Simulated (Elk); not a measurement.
Runs of Elk 11.2.3 (patched build) on Nb. Symmetry: Im-3m, No. 229, cubic system. The conventional cell has a = 3.328 Å, b = 3.328 Å, c = 3.328 Å, α = 90.00°, β = 90.00°, γ = 90.00°. Around Nb (site symmetry m-3m) lie 8 Nb at 2.88 Å. 

```csv
task,level,potentials or basis,tasks,muffin-tin radii,gmaxvr,lmaxapw,nxlo,rgkmax,gap on the mesh (eV),V0 of scaled cells (Å³/atom),B0 (GPa)
single point,PBE,APW+lo converged,"[0, 33, 43, 53]",Nb 2.55 bohr,20,10,2,10,none,-,-
equation of state,PBE,APW+lo converged,-,Nb 2.55 bohr,20,10,2,10,-,18.21,171
single point,PBE,APW+lo,[0],Nb 2.55 bohr,14,9,-,8,none,-,-
equation of state,PBEsol,APW+lo converged,-,Nb 2.55 bohr,20,10,2,10,-,17.59,(a)
single point,PBEsol,APW+lo converged,"[0, 33, 43, 53]",Nb 2.55 bohr,20,10,2,10,none,-,-
single point,PBE,APW+lo with extra local orbitals,"[0, 33, 43, 53]",Nb 2.55 bohr,16,10,2,8,none,-,-
```

Alike in all rows: no spin polarisation; cell as given; k mesh 11 × 11 × 11; smearing fermi-dirac 0.05 eV.

Fill in the values left out.

(a) 181.

A k mesh can miss the band edges, and the runs leave out spin-orbit coupling on Nb.

A gap of «none» marks a metal or a gap under the smearing width.

Not every run made on this cell is shown here.

Wall time of the runs: PBE single point (3 runs), 5.8 to 15 s each on 4 threads; PBEsol single point (2 runs), 13 to 74 s each on 4 threads; PBE equation of state, 2 min on 2 threads. They ran on various Arm Neoverse and Intel Xeon processors. The times give a sense of scale, and aren't a controlled comparison. The hosts were shared, so the times are rough.
